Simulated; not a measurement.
Crystal: VSe2.

```xyz
3
Lattice="3.3550 0.0000 0.0000 -1.6775 2.9055 0.0000 0.0000 0.0000 6.1340" Properties=species:S:1:pos:R:3 pbc="T T T"
Se    1.6775    0.9685    4.6005
Se    0.0000    1.9370    1.5335
V     0.0000    0.0000    0.0000
```

Base run:

| Property | Result |
| --- | --- |
| Program | unnamed code |
| Functional | PBEsol |
| Potentials or basis | all-electron LAPW, scalar-relativistic |
| Cutoff | 270 eV (chosen from the basis error) |
| Basis error allowed | 0.002 eV/atom |
| k mesh | 9 × 9 × 5 |
| Occupations | fermi-dirac, width 0.05 eV |
| Spin | collinear spin, ferromagnetic start |
| Starting moments | [0.0, 0.0, 2.0] μB |

Its results: band gap on the k mesh none (metal or under the smearing width); pressure -1.6 GPa; net moment 0.62 μB per cell; site moments Se -0.03; V +0.62 μB; largest force 0.133 eV/Å.

Question: The run is repeated on the same cell with these changes: hubbard terms from none to V d U = 6 eV. What comes out?

Answer: Band gap on the k mesh none (metal or under the smearing width); pressure 10.5 GPa; net moment 1.66 μB per cell; site moments Se -0.21; V +2.00 μB; largest force 1.169 eV/Å.

Caveats: this functional lacks dispersion, which binds the layers, so the pressure and a relaxed spacing across them are unreliable; the density of states is complete only up to the lowest level of the last band computed; the magnetic state may not be the lowest (some runs); U is the effective U less J, on atomic orbitals that reach past the spheres (some runs); forces of over 1 eV/Å show positions far from the minimum, so gaps and moduli don't describe the material at rest (some runs).

Timing: of two timed runs behind this (inputs of 3 atoms), the shorter needed 17 s of wall time and the longer 1.9 min, on 4 threads of Arm Neoverse V2. Launch command: `dft run input.yaml --threads 4 --pin off --max-ram 12288MiB --backend cpu --events-out ev --progress --plain --runs-dir out`. The hosts were shared, so the times are rough. The program was a development build.
